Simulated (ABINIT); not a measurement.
# ZrC (Fm-3m) in ABINIT: settings compared, part 3 of 3

ABINIT 10.8.3 (patched build). Earlier steps stand in the parts before.

### 5 Equation of state, LDA

The input, run.abi:

```
# Datasets: one volume each
ndtset 7
getwfk -1
scalecart1 3*0.9795861087
scalecart2 3*0.9864848297
scalecart3 3*0.9932883884
scalecart4 3*1.0000000000
scalecart5 3*1.0066227096
scalecart6 3*1.0131594038
scalecart7 3*1.0196128224

# Pseudopotentials
pp_dirpath "./"
pseudos "Zr.hgh, C.hgh"

# Structure
acell 6.3204064841 6.3204064841 6.3204064841
rprim
     0.0000000000     0.7071067812     0.7071067812
     0.7071067812     0.0000000000     0.7071067812
     0.7071067812     0.7071067812     0.0000000000
ntypat 2
znucl 40 6
natom 2
typat 1 2
xred
     0.5000000000     0.5000000000     0.5000000000
     0.0000000000     0.0000000000     0.0000000000

# Plane-wave basis
ecut 40.0

# k points
kptopt 1
ngkpt 10 10 10
nshiftk 1
shiftk 0.0 0.0 0.0

# Exchange and correlation
ixc 7

# Bands and occupations
nband 8
occopt 3
tsmear 0.00183747

# SCF cycle
nstep 100
tolvrs 1.0e-10

# Output
iomode 3
prtwf 1
prtden 0
prteig 0
prtebands 0
enunit 2
```

Potentials or basis: HGH LDA.

Launch:

```
$ abinit run.abi > log 2>&1
```

run.abo:

```text
.Version 10.8.3 of ABINIT
 DATASET    1 : space group Fm -3 m (#225); Bravais cF (face-center cubic)
================================================================================
 Values of the parameters that define the memory need for DATASET  1.
     intxc =       0    ionmov =       0      iscf =       7    lmnmax =       7
     lnmax =       7     mgfft =      36  mpssoang =       3    mqgrid =    3001
     natom =       2  nloc_mem =       1    nspden =       1   nspinor =       1
    nsppol =       1      nsym =      48    n1xccc =       0    ntypat =       2
    occopt =       3   xclevel =       1
       mpw =        2043          nfft =       46656          nkpt =          47
================================================================================
================================================================================
[... 61 lines left out ...]
 DATASET    7 : space group Fm -3 m (#225); Bravais cF (face-center cubic)
================================================================================
 Values of the parameters that define the memory need for DATASET  7.
     intxc =       0    ionmov =       0      iscf =       7    lmnmax =       7
     lnmax =       7     mgfft =      40  mpssoang =       3    mqgrid =    3001
     natom =       2  nloc_mem =       1    nspden =       1   nspinor =       1
    nsppol =       1      nsym =      48    n1xccc =       0    ntypat =       2
    occopt =       3   xclevel =       1
       mpw =        2301          nfft =       64000          nkpt =          47
================================================================================
================================================================================

--------------------------------------------------------------------------------
------------- Echo of variables that govern the present computation ------------
--------------------------------------------------------------------------------
 -outvars: echo values of preprocessed input variables --------
            acell      6.3204064841E+00  6.3204064841E+00  6.3204064841E+00 Bohr
              amu      9.12240000E+01  1.20110000E+01
             ecut      4.00000000E+01 Hartree
           enunit           2
           getwfk          -1
              ixc           7
           jdtset        1    2    3    4    5    6    7
         kptrlatt       10    0    0      0   10    0      0    0   10
          kptrlen1     6.19138239E+01
          kptrlen2     6.23498511E+01
          kptrlen3     6.27798637E+01
          kptrlen4     6.32040648E+01
          kptrlen5     6.36226470E+01
          kptrlen6     6.40357927E+01
          kptrlen7     6.44436749E+01
            natom           2
            nband           8
           ndtset           7
            ngfft1         36      36      36
            ngfft2         36      36      36
            ngfft3         36      36      36
            ngfft4         36      36      36
            ngfft5         40      40      40
            ngfft6         40      40      40
            ngfft7         40      40      40
             nkpt          47
            nstep         100
             nsym          48
           ntypat           2
           occopt           3
           prtden           0
        prtebands           0
           prteig           0
            rprim1     0.0000000000E+00  6.9267198023E-01  6.9267198023E-01
                       6.9267198023E-01  0.0000000000E+00  6.9267198023E-01
                       6.9267198023E-01  6.9267198023E-01  0.0000000000E+00
[... 43 lines left out ...]
                       0.0000000000E+00  0.0000000000E+00  0.0000000000E+00
            xcart5     4.4988005137E+00  4.4988005137E+00  4.4988005137E+00
                       0.0000000000E+00  0.0000000000E+00  0.0000000000E+00
            xcart6     4.5280143224E+00  4.5280143224E+00  4.5280143224E+00
                       0.0000000000E+00  0.0000000000E+00  0.0000000000E+00
            xcart7     4.5568559555E+00  4.5568559555E+00  4.5568559555E+00
                       0.0000000000E+00  0.0000000000E+00  0.0000000000E+00
             xred      5.0000000000E-01  5.0000000000E-01  5.0000000000E-01
                       0.0000000000E+00  0.0000000000E+00  0.0000000000E+00
            znucl       40.00000    6.00000

================================================================================

 chkinp: Checking input parameters for consistency, jdtset=   1.

 chkinp: Checking input parameters for consistency, jdtset=   2.
[... 33 lines left out ...]
 getcut: wavevector=  0.0000  0.0000  0.0000  ngfft=  36  36  36
         ecut(hartree)=     40.000   => boxcut(ratio)=   2.04230

--- Pseudopotential description ------------------------------------------------
- pspini: atom type   1  psp file is ./Zr.hgh
    3    1    2    0      2001   0.00000      pspcod,pspxc,lmax,lloc,mmax,r2well

 pspatm : COMMENT -
  the projectors are not normalized,
  so that the KB energies are not consistent with
  definition in PRB44, 8503 (1991).
  However, this does not influence the results obtained hereafter.

- pspini: atom type   2  psp file is ./C.hgh
    3    1    1    0      2001   0.00000      pspcod,pspxc,lmax,lloc,mmax,r2well

 pspatm : COMMENT -
  the projectors are not normalized,
  so that the KB energies are not consistent with
  definition in PRB44, 8503 (1991).
  However, this does not influence the results obtained hereafter.

   7.01401203E+01                                ecore*ucvol(ha*bohr**3)
--------------------------------------------------------------------------------

================================================================================

--- !BeginCycle
iteration_state: {dtset: 1, }
solver: {iscf: 7, nstep: 100, nline: 4, wfoptalg: 0, }
tolerances: {tolvrs: 1.00E-10, }
...
[... 611 lines left out ...]
 getcut: wavevector=  0.0000  0.0000  0.0000  ngfft=  40  40  40
         ecut(hartree)=     40.000   => boxcut(ratio)=   2.20827

 getcut : COMMENT -
  Note that boxcut > 2.2 ; recall that boxcut=Gcut(box)/Gcut(sphere) = 2
  is sufficient for exact treatment of convolution.
  Such a large boxcut is a waste : you could raise ecut
  e.g. ecut=   48.764780 Hartrees makes boxcut=2

--------------------------------------------------------------------------------

-inwffil : will read wavefunctions from disk file runo_DS4_WFK.nc

================================================================================
[... 432 lines left out ...]
-Cartesian components of stress tensor (GPa)         [Pressure= -2.9409E+01 GPa]
- sigma(1 1)=  2.94088072E+01  sigma(3 2)=  0.00000000E+00
- sigma(2 2)=  2.94088072E+01  sigma(3 1)=  0.00000000E+00
- sigma(3 3)=  2.94088072E+01  sigma(2 1)=  0.00000000E+00

== END DATASET(S) ==============================================================
================================================================================

 -outvars: echo values of variables after computation  --------
            acell      6.3204064841E+00  6.3204064841E+00  6.3204064841E+00 Bohr
           etotal1    -8.8642759749E+00
           etotal2    -8.8630002884E+00
           etotal3    -8.8612623824E+00
           etotal4    -8.8591016338E+00
           etotal5    -8.8565839135E+00
           etotal6    -8.8537272224E+00
           etotal7    -8.8505645660E+00
            fcart1    -0.0000000000E+00 -0.0000000000E+00 -0.0000000000E+00
                      -0.0000000000E+00 -0.0000000000E+00 -0.0000000000E+00
            fcart2    -0.0000000000E+00 -0.0000000000E+00 -0.0000000000E+00
                      -0.0000000000E+00 -0.0000000000E+00 -0.0000000000E+00
            fcart3    -0.0000000000E+00 -0.0000000000E+00 -0.0000000000E+00
                      -0.0000000000E+00 -0.0000000000E+00 -0.0000000000E+00
            fcart4    -0.0000000000E+00 -0.0000000000E+00 -0.0000000000E+00
                      -0.0000000000E+00 -0.0000000000E+00 -0.0000000000E+00
            fcart5    -0.0000000000E+00 -0.0000000000E+00 -0.0000000000E+00
                      -0.0000000000E+00 -0.0000000000E+00 -0.0000000000E+00
[... 38 lines left out ...]
                       0.0000000000E+00  0.0000000000E+00  0.0000000000E+00
           xangst1     2.3167211456E+00  2.3167211456E+00  2.3167211456E+00
                       0.0000000000E+00  0.0000000000E+00  0.0000000000E+00
           xangst2     2.3330366207E+00  2.3330366207E+00  2.3330366207E+00
                       0.0000000000E+00  0.0000000000E+00  0.0000000000E+00
           xangst3     2.3491270370E+00  2.3491270370E+00  2.3491270370E+00
                       0.0000000000E+00  0.0000000000E+00  0.0000000000E+00
           xangst4     2.3649999985E+00  2.3649999985E+00  2.3649999985E+00
                       0.0000000000E+00  0.0000000000E+00  0.0000000000E+00
           xangst5     2.3806627066E+00  2.3806627066E+00  2.3806627066E+00
                       0.0000000000E+00  0.0000000000E+00  0.0000000000E+00
           xangst6     2.3961219884E+00  2.3961219884E+00  2.3961219884E+00
                       0.0000000000E+00  0.0000000000E+00  0.0000000000E+00
           xangst7     2.4113843234E+00  2.4113843234E+00  2.4113843234E+00
                       0.0000000000E+00  0.0000000000E+00  0.0000000000E+00
             xred      5.0000000000E-01  5.0000000000E-01  5.0000000000E-01
                       0.0000000000E+00  0.0000000000E+00  0.0000000000E+00
 Calculation completed.
```

What came out:

```
Equilibrium volume : 11.95 Å³/atom (rough: see the caveat)
Bulk modulus       : 232 GPa (rough)
```

Energy against volume, from the lowest point:
```csv
volume (Å³/atom),energy (meV/atom)
12.434,0.00
12.699,17.36
12.963,41.00
13.228,70.40
13.493,104.66
13.757,143.52
14.022,186.55
```

Caveat: the cutoff is too short for stress, so the log's stress isn't used; pressures at fixed basis lie under the slope of the energies; the minimum lies near or beyond the end of the volumes run; HGH potentials are hard and often keep d shells in the core, so these values are rough.

### 6 Equation of state, LDA

The input, run.abi:

```
ndtset 7
getwfk -1
scalecart1 3*0.9795861087
scalecart2 3*0.9864848297
scalecart3 3*0.9932883884
scalecart4 3*1.0000000000
scalecart5 3*1.0066227096
scalecart6 3*1.0131594038
scalecart7 3*1.0196128224

pp_dirpath "./"
pseudos "Zr.LDA_PW-JTH.xml, C.LDA_PW-JTH.xml"

acell 3*1.0 Angstrom
rprim
     0.0000000000     2.3650000000     2.3650000000
     2.3650000000     0.0000000000     2.3650000000
     2.3650000000     2.3650000000     0.0000000000
ntypat 2
znucl 40 6
natom 2
typat 1 2
xred
     0.5000000000     0.5000000000     0.5000000000
     0.0000000000     0.0000000000     0.0000000000

ecut 544.227725 eV
pawecutdg 40.0

kptopt 1
ngkpt 10 10 10
nshiftk 1
shiftk 0.0 0.0 0.0

ixc 7

nband 12
occopt 3
tsmear 0.00183747

nstep 100
tolvrs 1.0e-9

iomode 3
prtwf 1
prtden 0
prteig 0
prtebands 0
enunit 2
```

Potentials or basis: JTH PAW LDA v2.0.

Launch:

```
$ abinit run.abi > log 2>&1
```

The run converged. Its results:

```yaml
Equilibrium_volume: 12.50 Å³/atom
Bulk_modulus: 247 GPa
Pressure_derivative_of_the_bulk_modulus: 4.0
```

Energy against volume, from the lowest point:
| volume (Å³/atom) | energy (meV/atom) |
| --- | --- |
| 12.434 | 0.00 |
| 12.699 | 2.17 |
| 12.963 | 12.30 |
| 13.228 | 29.58 |
| 13.493 | 53.31 |
| 13.757 | 82.80 |
| 14.022 | 117.53 |

Caveat: pressures at fixed basis lie under the slope of the energies.

### 7 Overview

```tsv
task	level	potentials or basis	cutoff (eV)	fine-grid cutoff	gap on the mesh (eV)	pressure (GPa)
band structure	PBE	JTH PAW PBE v2.0	544	1088.46 eV	none	-3.1
band structure	r2SCAN	JTH PAW LDA v2.0	653	1251.72 eV	none	-1.5
band structure	SCAN	JTH PAW PBE v2.0	653	1251.72 eV	none	-1.9
equation of state	LDA	JTH PAW LDA v2.0	544	1088.46 eV	-	-
```

Alike in all rows: no spin polarisation; cell as given; k mesh 10 × 10 × 10; smearing fermi-dirac 0.05 eV.

Caveats: the PAW data sets were made with another functional, which shifts forces and pressure a little (some runs); pressures at fixed basis lie under the slope of the energies (some runs).

Total energies depend on the potentials used, so only differences within one code and one set of settings carry meaning.
